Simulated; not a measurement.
A 14-atom cell of KLaGeS4 (P2_1) from a materials database at its r2SCAN geometry, run at 2 levels of theory. (Simulation; spin polarisation is off.)

The r2SCAN input:
```yaml
crystal:
  lattice:
    - [6.7196720976, 0.0, 0.0250934385]
    - [0.0, 6.7829487683, 0.0]
    - [-2.6050138626, 0.0, 8.3242202368]
  atoms:
    - { symbol: K, position: [0.7319936396, 0.4873861475, 0.934615207] }
    - { symbol: K, position: [0.2680063604, 0.9873861475, 0.065384793] }
    - { symbol: La, position: [0.2315688885, 0.0036073092, 0.5542037423] }
    - { symbol: La, position: [0.7684311115, 0.5036073092, 0.4457962577] }
    - { symbol: Ge, position: [0.2203838953, 0.4734636444, 0.3158819884] }
    - { symbol: Ge, position: [0.7796161047, 0.9734636444, 0.6841180116] }
    - { symbol: S, position: [0.0153873341, 0.7349403124, 0.7304770809] }
    - { symbol: S, position: [0.4175492493, 0.4709085153, 0.1566774278] }
    - { symbol: S, position: [0.9772643886, 0.2404301093, 0.7152220922] }
    - { symbol: S, position: [0.4116935774, 0.428423962, 0.5692719216] }
    - { symbol: S, position: [0.5824507507, 0.9709085153, 0.8433225722] }
    - { symbol: S, position: [0.0227356114, 0.7404301093, 0.2847779078] }
    - { symbol: S, position: [0.9846126659, 0.2349403124, 0.2695229191] }
    - { symbol: S, position: [0.5883064226, 0.928423962, 0.4307280784] }
kpoints:
  mp_grid: { grid: [4, 4, 4] }
  band_path:
    path:
      - [0.0, 0.0, 0.0]
      - [0.0, 0.5, 0.0]
      - [0.0, 0.5, 0.5]
      - [0.0, 0.0, 0.5]
      - [-0.5, 0.0, 0.5]
      - [-0.5, 0.5, 0.5]
      - [-0.5, 0.5, 0.0]
      - [-0.5, 0.0, 0.0]
      - [-0.05, 0.0, 0.05]
    npoints: 1
hamiltonian:
  xc: r2scan
scf:
  occupations: { method: fixed }
  n_extra_bands: 7
output:
  forces: true
  stress: true
  eigenvalues: true
  write_density: true
  write_potential: true
  elf: true
  volumetric_format: npy
```

Main results, then, where recorded, the levels near the gap in eV from the Fermi energy (columns number the bands from 0), one row a point of the path (Γ, Z, D, B, A, E, C₂, Y₂, Γ–A (0.10)):
```
Crystal: 14 atoms, lattice volume = 379.855 Å³
Symmetry: 2 space group operations
Space group: P21 (ITA 4)
```
```
Basis set: ecut = 500 eV, 9631 PW (Γ)
k-points: 30 of 64 (time reversal used)
SCF converged after 8 iterations
Free energy (F): -31487.954211 eV
Fermi energy:    4.588576 eV
--- Forces (eV/Å), atoms counted from 1 ---
  atom   1  K     -0.00099    -0.00080      0.00015
  atom   2  K       0.00099    -0.00080    -0.00015
  atom   3  La      0.00201      0.00119      0.00173
  atom   4  La    -0.00201      0.00119    -0.00173
  atom   5  Ge      0.00113      0.00051      0.00262
  atom   6  Ge    -0.00113      0.00051    -0.00262
  atom   7  S     -0.00072    -0.00122      0.00175
  atom   8  S     -0.00059      0.00125      0.00075
  atom   9  S       0.00231    -0.00050    -0.00002
  atom  10  S     -0.00028    -0.00043    -0.00206
  atom  11  S       0.00059      0.00125    -0.00075
  atom  12  S     -0.00231    -0.00050      0.00002
  atom  13  S       0.00072    -0.00122    -0.00175
  atom  14  S       0.00028    -0.00043      0.00206
--- Stress (GPa, compression-positive) ---
       -0.000867       0.000000      -0.002205
        0.000000      -0.011085       0.000000
       -0.002205       0.000000      -0.001832
  P = ⅓ Tr σ = -0.0046 GPa (-0.046 kbar)
```
```tsv
band_53	band_54	band_55	band_56	band_57	band_58	band_59	band_60
-0.564	-0.425	-0.420	-0.315	0.000	2.915	3.179	3.514
-0.886	-0.643	-0.643	-0.344	-0.344	3.334	3.334	3.620
-0.882	-0.675	-0.675	-0.398	-0.398	3.391	3.391	3.648
-0.789	-0.562	-0.357	-0.308	-0.024	2.902	3.370	3.565
-0.631	-0.406	-0.375	-0.255	-0.164	2.878	3.257	3.589
-0.779	-0.626	-0.626	-0.446	-0.446	3.471	3.471	3.687
-0.782	-0.659	-0.659	-0.532	-0.532	3.441	3.441	3.650
-0.687	-0.523	-0.508	-0.266	-0.183	2.843	3.226	3.441
-0.551	-0.425	-0.416	-0.334	-0.002	2.911	3.193	3.511
```

The r2SCAN gap is indirect, 2.84 eV (Γ to Y₂), below the direct gap of 2.91 eV at Γ–A (0.10 of the way from Γ). The lowest empty level at A lies only 35 meV higher, so the place of the conduction bottom isn't settled.

Question: In the first input these blocks are replaced (the band path and keys that only write files left aside):
```yaml
kpoints:
  mp_grid: { grid: [2, 2, 2] }
hamiltonian:
  xc: pbe0
```
What comes out?

Answer:
```
Basis set: ecut = 420 eV, 7435 PW (Γ)
k-points: 8
Exchange kernel: α = 0.2500, full range, Wigner–Seitz truncation, v(0) = 7167.2523 eV·Å³, q-mesh 2×2×2
hybrid outer 1: dexx = +9.089e-2 eV, tail = 1.98e-4 eV
hybrid outer 2: dexx = +7.445e-6 eV, tail = 7.89e-8 eV, Δε = 2.38e-3 eV, ΔF = 4.02e-3 eV/Å
hybrid SCF converged: 2 outer / 13 inner (+5 warm-up)
Free energy (F): -31418.396568 eV
Fermi energy:    3.841810 eV
--- Forces (eV/Å), atoms counted from 1 ---
  atom   1  K     -0.01067      0.00083    -0.00127
  atom   2  K       0.01067      0.00083      0.00127
  atom   3  La    -0.00580      0.01291      0.01102
  atom   4  La      0.00580      0.01291    -0.01102
  atom   5  Ge      0.01181      0.01557      0.02635
  atom   6  Ge    -0.01181      0.01557    -0.02635
  atom   7  S     -0.00852      0.12545    -0.08258
  atom   8  S     -0.02807    -0.00284      0.10888
  atom   9  S     -0.03774    -0.11160    -0.11152
  atom  10  S       0.00955    -0.04030    -0.12280
  atom  11  S       0.02807    -0.00284    -0.10888
  atom  12  S       0.03774    -0.11160      0.11152
  atom  13  S       0.00852      0.12545      0.08258
  atom  14  S     -0.00955    -0.04030      0.12280
--- Stress (GPa, compression-positive) ---
       -0.141221       0.000000      -0.012242
        0.000000       0.011229       0.000000
       -0.012242       0.000000      -0.157593
  P = ⅓ Tr σ = -0.0959 GPa (-0.959 kbar)
```
```tsv
band_53	band_54	band_55	band_56	band_57	band_58	band_59	band_60
-0.573	-0.468	-0.448	-0.320	0.000	4.291	4.633	4.978
-0.946	-0.680	-0.680	-0.387	-0.387	4.770	4.770	5.379
-0.940	-0.706	-0.706	-0.440	-0.440	4.855	4.855	5.574
-0.870	-0.610	-0.366	-0.329	-0.029	4.277	4.900	5.143
-0.671	-0.457	-0.405	-0.266	-0.196	4.219	4.683	5.105
-0.849	-0.694	-0.694	-0.506	-0.506	5.096	5.096	5.316
-0.845	-0.723	-0.723	-0.596	-0.596	5.023	5.023	5.161
-0.752	-0.583	-0.558	-0.279	-0.211	4.180	4.650	4.870
-0.564	-0.464	-0.447	-0.341	-0.002	4.283	4.659	4.969
```
The PBE0 gap is indirect, 4.18 eV (Γ to Y₂), below the direct gap of 4.29 eV at Γ–A (0.10 of the way from Γ). The lowest empty level at A lies only 39 meV higher, so the place of the conduction bottom isn't settled. The mean stress, -0.1 GPa, is small, and the program warns that its thresholds are loose for a hybrid's stress.

The hybrids run on coarser meshes, which limits their stresses and small splittings of levels.

Totals of different functionals can't be compared.

The runs are scalar-relativistic, without spin-orbit coupling.

Wall times with 14 atoms in the input: r2SCAN single point, 10 s; PBE band structure, 38 s; PBE relaxation, 42 s; r2SCAN relaxation, 1.8 min; PBE0 single point, 2 min. They ran on one NVIDIA H100 GPU, with 2 threads of AMD EPYC 7R13 (Zen 3). This isn't a like-for-like benchmark. The hosts were shared, so the times are rough. The program was a development build.
